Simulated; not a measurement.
Space group C2/m (No. 12). a = 4.873 Å, b = 2.814 Å, c = 4.761 Å, α = 90.00°, β = 109.74°, γ = 90.00°
```
atom site symmetry x y z
  Ni    2a       2/m  0.0000  0.0000  0.0000
   O    4i m  0.7360  0.0000  0.2101
```

Equation of state of this NiO$_{2}$ structure (not necessarily the ground state), with shape and atoms relaxed at each volume where symmetry leaves them free. Method: DFT PBE+D3(BJ), scalar-relativistic, plane waves, PAW.

Settings: cutoff 420 eV, Γ-centred mesh 12×12×6 on the computed 3-atom cell, Gaussian smearing of 0.02 eV; no spin polarisation.

```
V (Å³/atom) E − E(largest V) (meV/atom) P (GPa) gap on mesh (eV)
      9.012                        21.26     9.50              0.83
      9.319                         6.80     5.80              0.86
      9.626                        -1.59     3.11              0.88
      9.934                        -5.62     1.24              0.91
     10.241                        -6.71    -0.03              0.94
     10.548                        -5.83    -0.86              0.98
     10.855                        -3.72    -1.32              1.01
     11.265                         0.00    -1.62              1.06
```

Task: Fit a third-order Birch–Murnaghan equation to E(V).

Result: V0 = 10.23 Å³/atom, B0 = 35 GPa, B0' = 13.9. B0' is unusual or poorly fixed by this range.

Wall-clock times with 3 atoms in the input, where recorded: PBE+D3(BJ) cell relaxation, 27 s on 2 threads of Intel Xeon Platinum 8259CL (Skylake/Cascade Lake); PBE+D3(BJ) fixed-volume relaxation (7 runs), 56 to 73 s each on one thread (processor not recorded). The times give a sense of scale, and aren't a controlled comparison. Some hosts were shared, and the program was a development build.
